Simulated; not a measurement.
Trial inputs on SrHgPb

The reference input for the program (plane-wave DFT with PAW):

```yaml
crystal:
  lattice:
    - [5.0557208741, 0.0, 0.0]
    - [-2.5278604371, 4.3783827115, 0.0]
    - [0.0, 0.0, 8.30363516]
  atoms:
    - { symbol: Sr, position: [0.0, 0.0, 0.16604556] }
    - { symbol: Sr, position: [0.0, 0.0, 0.66604556] }
    - { symbol: Hg, position: [0.33333333, 0.66666667, 0.97417554] }
    - { symbol: Hg, position: [0.66666667, 0.33333333, 0.47417554] }
    - { symbol: Pb, position: [0.33333333, 0.66666667, 0.3797799] }
    - { symbol: Pb, position: [0.66666667, 0.33333333, 0.8797799] }
basis:
  ecutwfc: 420
kpoints:
  mp_grid: { grid: [3, 3, 2] }
hamiltonian:
  xc: pbe
scf:
  occupations: { method: gaussian, width: 0.1 }
output:
  forces: true
  stress: true
  eigenvalues: true
```

Command:

```bash
dft run input.yaml --threads 1 --pin off --max-ram 1331MiB --backend cpu --events-out ev --progress --plain --runs-dir out
```

The run converges in 7 SCF iterations on 6 irreducible k-points: pressure 1.35 GPa, largest force 0.047 eV/Å, no gap.

These settings were drawn at random to show what each does; none of the numbers is a converged property of the crystal. Each trial's input is given as a difference from the reference's; energies are extrapolated to zero smearing where there is one, and pressure is positive in compression.

Question: Trial 1:

```diff
 crystal:
   lattice:
-    - [5.0557208741, 0.0, 0.0]
-    - [-2.5278604371, 4.3783827115, 0.0]
-    - [0.0, 0.0, 8.30363516]
+    - [5.2189201277, 0.0, 0.0]
+    - [-2.6094600639, 4.5197174109, 0.0]
+    - [0.0, 0.0, 8.5716774617]
 basis:
-  ecutwfc: 420
+  ecutwfc: "19 Ha"
 kpoints:
-  mp_grid: { grid: [3, 3, 2] }
+  mp_grid: { kspacing: 0.73 }
 hamiltonian:
+  dispersion: d3bjatm
 scf:
+  n_extra_bands: 30
+  eigensolver: { kind: lobpcg }
+  max_iter: 80
+  convergence: { dr2_threshold: "1e-6 eV" }
```

What happens?

Answer: The program refuses the input:

```text
Error: YAML parse error: error: line 23 column 24: unknown variant `lobpcg`, expected one of auto, dense, davidson, support_functions
```

Next try, with these keys changed back:

```diff
 scf:
-  eigensolver: { kind: lobpcg }
```

The run converges in 6 SCF iterations on 4 irreducible k-points: pressure -2.19 GPa, largest force 0.071 eV/Å, no gap. It warns that the SCF threshold is loose for the forces; that the SCF threshold is loose for the stress.

Question: Trial 2:

```diff
 scf:
+  max_iter: 93
+magnetization:
+  magnetic_field: [0, 0, 5]
```

What happens?

Answer: The program refuses the input:

```text
Error: inconsistent input (magnetization.spin_polarized): false but per-atom `spin:`, `per_species`, `initial_magnetization`, `magnetic_field`, or `spin_locking` is set
```

Question: Trial 3 (volume scaled):

```diff
 crystal:
   lattice:
-    - [5.0557208741, 0.0, 0.0]
-    - [-2.5278604371, 4.3783827115, 0.0]
-    - [0.0, 0.0, 8.30363516]
+    - [5.6958922846, 0.0, 0.0]
+    - [-2.8479461423, 4.9327874157, 0.0]
+    - [0.0, 0.0, 9.3550677776]
 basis:
-  ecutwfc: 420
+  ecutwfc: 360
 hamiltonian:
-  xc: pbe
+  xc: blyp
 scf:
-  occupations: { method: gaussian, width: 0.1 }
+  occupations: { method: tetrahedron_uncorrected }
```

How does this run end?

Answer: The run converges in 9 SCF iterations on 6 irreducible k-points: pressure -3.64 GPa, largest force 0.057 eV/Å, no gap. It warns that the printed bands weren't solved further after the SCF; that the cutoff lies under the recommended one, 420 eV for these potentials. Forces of BLYP on these PAW sets can be off by 10 %.

Question: Trial 4:

```diff
 crystal:
   atoms:
-    - { symbol: Pb, position: [0.66666667, 0.33333333, 0.8797799] }
+    - { symbol: Pb, position: [0.6666666667, 0.3333333333, 0.8797799], spin: 2.0 }
 kpoints:
-  mp_grid: { grid: [3, 3, 2] }
+  mp_grid: { kspacing: 0.81 }
 scf:
+  lower_state_search: "off"
+  mixing: { algorithm: broyden, q_tf: 1.2 }
+  max_iter: 60
 output:
+  populations: true
+magnetization:
+  spin_polarized: true
```

How does this run end?

Answer: The run converges in 15 SCF iterations on 2 irreducible k-points: energy 14.6 meV per atom above the reference, pressure 2.28 GPa, largest force 0.253 eV/Å, no gap, cell moment 0.50 μB. It warns that the state wasn't tested for a lower one.